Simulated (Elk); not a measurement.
**Semilocal against TB-mBJ bands of Be2C (Fm-3m)**

```
Be C
1.0
     0.00000    2.16500    2.16500
     2.16500    0.00000    2.16500
     2.16500    2.16500    0.00000
Be C
2 1
Direct
  0.25000 0.25000 0.25000
  0.75000 0.75000 0.75000
  0.00000 0.00000 0.00000
```

Level of theory, where no other is named: PBEsol, all-electron APW+lo in Elk 11.2.3 with local patches, scalar-relativistic. k mesh 8×8×8, Fermi-Dirac smearing of 0.027 eV, RKmax 7.5. Cell and positions are as listed in the database, not relaxed.

The PBEsol gap on a 14×14×14 mesh is 1.071 eV. What does the TB-mBJ potential give (14×14×14 mesh)?

1.777 eV with c = 1.138; the least direct gap is 4.869 eV.

How do the optical peaks compare (independent particles; heights depend on the line widths given, and the highest peak can be another feature in each run)?

PBEsol:

```
Window top                 : 20 eV
Line width                 : 0.1088 eV
Further gaussian width     : 0.3 eV
Highest eps2 peak energy x : 7.291 eV
Highest eps2 peak height x : 22.46
```

TB-mBJ:

| Item | Value |
| --- | --- |
| Window top | 20 eV |
| Line width | 0.1088 eV |
| Further gaussian width | 0.3 eV |
| Highest eps2 peak energy x | 7.848 eV |
| Highest eps2 peak height x | 21.79 |
| Refractive index at 1 eV, x-polarised | 2.557 |

How do the band masses compare? Directions are Cartesian, branches that no parabola fits are left out, and branches are counted from each run's own edge, so equal numbers needn't be the same band.

PBEsol:

| Property | Result |
| --- | --- |
| Band gap | 1.071 eV |

```tsv
side	k a (r.l.u.)	k b (r.l.u.)	k c (r.l.u.)	direction	number	level from edge (eV)	band mass (mₑ)
conduction	0.5	0.5	0	100	1	0	0.23
conduction	0.5	0.5	0	001	1	0	0.694
conduction	0.5	0.5	0	110	1	0	0.23
conduction	0.5	0.5	0	111	1	0	0.296
valence	0	0	0	100	3	0	-0.258
valence	0	0	0	100	2	0	-0.258
valence	0	0	0	100	1	0	-0.415
valence	0	0	0	110	3	0	-0.167
valence	0	0	0	110	2	0	-0.258
valence	0	0	0	111	3	0	-0.139
valence	0	0	0	111	2	0	-0.677
valence	0	0	0	111	1	0	-0.677
```

TB-mBJ:

```
Band gap : 1.777 eV
```

```csv
side,k a (r.l.u.),k b (r.l.u.),k c (r.l.u.),direction,number,level from edge (eV),band mass (mₑ)
conduction,0.5,0.5,0,100,1,0,0.242
conduction,0.5,0.5,0,001,1,0,0.668
conduction,0.5,0.5,0,110,1,0,0.242
conduction,0.5,0.5,0,111,1,0,0.308
valence,0,0,0,100,3,0,-0.305
valence,0,0,0,100,2,0,-0.305
valence,0,0,0,100,1,0,-0.426
valence,0,0,0,110,3,0,-0.186
valence,0,0,0,110,2,0,-0.304
valence,0,0,0,110,1,0,-3.76
valence,0,0,0,111,3,0,-0.157
valence,0,0,0,111,2,0,-0.786
valence,0,0,0,111,1,0,-0.786
```

How do the TB-mBJ gap and conduction levels move with ln V (eV, read on the k mesh of the ground-state run, against the valence maximum; volume scaled by ±3 % with shape and fractional positions held)?

```json
{
  "Gap slope": "-0.5825 eV",
  "TB-mBJ c slope": "-0.1412"
}
```

| name | level slope (eV) |
| --- | --- |
| Gamma | -2.28 |
| L | -2.36 |
| K | -2.61 |
| X | -0.58 |
| W | -3.13 |

Known limits: TB-mBJ has no energy functional, levels alone carry meaning; semilocal gaps are low, and what follows the gap (onsets, screening, light masses) shifts with it; this read-out of Elk was held against a second program or published values on a few crystals only; spectra summed at the mesh points alone; without spin-orbit coupling, bands that meet at the valence top are not the light and heavy holes of experiment; TB-mBJ tends to narrow bands, so its masses often come out heavy.

Timing: 9 timed runs behind this (inputs of 3 atoms) took 1.8 to 11 s of wall time each (median 4.7 s), on 2 threads of Intel Xeon Platinum 8488C (Sapphire Rapids). Launch command: `OMP_NUM_THREADS=2 elk`. The hosts were shared with other jobs, which can slow a run.
